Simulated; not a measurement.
ZnCdSe2 under strains and displacements

Theory: DFT PBE, scalar-relativistic, plane waves, PAW.

Settings: cutoff 420 eV, Γ-centred mesh 12×12×12 on the computed 4-atom cell, Gaussian smearing of 0.05 eV; no spin polarisation.

Reference cell:

```xyz
4
Lattice="2.1125 1.2196 6.9168 -2.1125 1.2196 6.9168 0.0000 -2.4393 6.9168" Properties=species:S:1:pos:R:3 pbc="T T T"
Zn    0.0000    0.0000   10.3712
Cd    0.0000    0.0000    0.0172
Se    0.0000    0.0000    2.7047
Se    0.0000    0.0000   12.8450
```

Each variant moves atoms of this cell by the vectors given, if any (Å), and then applies a symmetric strain (tensor components, Cartesian axes). The reference cell isn't relaxed at this level. Energies are per atom at zero smearing, counted from the lowest variant. Pressure is positive in compression.

1. strain (xx yy zz yz xz xy, %) 0.51 0.51 6.51 0.00 0.00 0.00; moves: Zn1 (0.000, 0.000, 0.009); Cd2 (0.000, 0.000, 0.092); Se3 (0.000, 0.000, -0.033); Se4 (0.000, 0.000, -0.069)
2. strain (xx yy zz yz xz xy, %) 3.02 3.02 0.01 0.00 0.00 0.00; moves: Zn1 (0.000, 0.000, 0.181); Cd2 (0.000, 0.000, 0.077); Se3 (0.000, 0.000, -0.035); Se4 (0.000, 0.000, -0.224)
3. strain (xx yy zz yz xz xy, %) -1.57 -1.57 1.43 0.00 0.00 0.00; moves: Zn1 (0.000, 0.000, 0.063); Cd2 (0.000, 0.000, -0.029); Se3 (0.000, 0.000, -0.084); Se4 (0.000, 0.000, 0.050)

Q: Order the variants by energy, lowest first.

A: 3 (0.0 meV/atom), 1 (23.0 meV/atom), 2 (212.8 meV/atom).

Q: Order them by pressure, highest first.

A: 2 (0.98 GPa), 3 (0.97 GPa), 1 (-3.58 GPa).

Cost: 3 timed runs behind this (PBE single point; inputs of 4 atoms) took 30 to 39 s of wall time each, on one thread (processor not recorded). Launch command: `dft run input.yaml --threads 1 --pin off --max-ram 1331MiB --backend cpu --events-out ev --progress --plain --runs-dir out`. The program was a development build.
